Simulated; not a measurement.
A run of the program is set up as follows.

The input input.yaml:

```yaml
crystal:
  lattice:
    - [3.0560497016, 0.0, 0.0]
    - [-1.5280248508, 2.6466166768, 0.0]
    - [0.0, 0.0, 4.63895685]
  atoms:
    - { symbol: Mo, position: [0.6666666667, 0.3333333333, 0.75023157] }
    - { symbol: Mo, position: [0.3333333333, 0.6666666667, 0.24976843] }
    - { symbol: C, position: [0.0, 0.0, 0.5] }
kpoints:
  mp_grid: { grid: [10, 10, 6] }
  band_path:
    path:
      - [0.0, 0.0, 0.0]
      - [0.5, 0.0, 0.0]
      - [0.3333333333, 0.3333333333, 0.0]
      - [0.0, 0.0, 0.0]
      - [0.0, 0.0, 0.5]
      - [0.5, 0.0, 0.5]
      - [0.3333333333, 0.3333333333, 0.5]
      - [0.0, 0.0, 0.5]
    npoints: 12
scf:
  occupations: { method: fermi_dirac, width: 0.05 }
hamiltonian:
  xc: pbesol
  pseudopotentials: { kind: all_electron, datasets: crystal }
output:
  forces: true
  stress: true
  eigenvalues: true
```

Potentials or basis: all-electron PAW datasets made for the crystal.

Command:

```console
$ dft run input.yaml --threads 2 --pin off --max-ram 8192MiB --backend cpu --events-out ev --progress --plain --runs-dir out
```

(1) Predict the pressure.

(2) What does it give for the largest force?

(3) Estimate the band gap along the path.

Answers

(1) -5.8 GPa.

(2) 0.124 eV/Å.

(3) none (metal or under the smearing width).

Timing: the PBEsol band structure behind this (3 atoms in its input) took 31 s on 2 threads of AMD EPYC 7571, with a peak memory of 0.6 GiB. The host was shared, and the program was a development build.
